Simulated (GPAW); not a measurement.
Crystal: CuCl.

```xyz
4
Lattice="3.9100 0.0000 0.0000 -1.9550 3.3862 0.0000 0.0000 0.0000 6.4200" Properties=species:S:1:pos:R:3 pbc="T T T"
Cu    1.9550    1.1287    3.2100
Cu    0.0000    2.2574    0.0000
Cl    1.9550    1.1287    5.6817
Cl    0.0000    2.2574    2.4717
```

Base run:

* Program: GPAW 26.7.0
* Functional: PBEsol
* Potentials or basis: PAW data sets generated in the run's folder for this functional
* Cutoff: 600 eV
* Basis: pw
* k mesh: 7 × 7 × 4
* Occupations: fermi-dirac, width 0.05 eV
* Spin: no spin polarisation
* Hubbard terms: Cu d U = 6 eV

Its results: band gap on the k mesh 1.62 eV, direct; pressure -3.9 GPa; largest force 0.080 eV/Å.

Problem. After a change of settings the same cell gave: band gap on the k mesh 0.54 eV, direct; pressure -5.2 GPa; largest force 0.048 eV/Å. Which change was it?
A. hubbard terms from Cu d U = 6 eV to Cu d U = 1 eV
B. hubbard terms from Cu d U = 6 eV to Cu d U = 8 eV
C. hubbard terms from Cu d U = 6 eV to none

Solution. A.

Caveats: with these Cu and Au data sets, volumes or pressures lay over 1.5 % or 2 GPa off other programs in two to four cells of ten.

Wall times with 4 atoms in the input: PBEsol+U band structure (6 runs), 4.6 to 5.4 min each; PBEsol band structure, 5.7 min. They ran on one thread of Intel Xeon at 2.5 GHz (Skylake/Cascade Lake). Each time covers all that its run computed. The hosts were shared, so the times are rough.
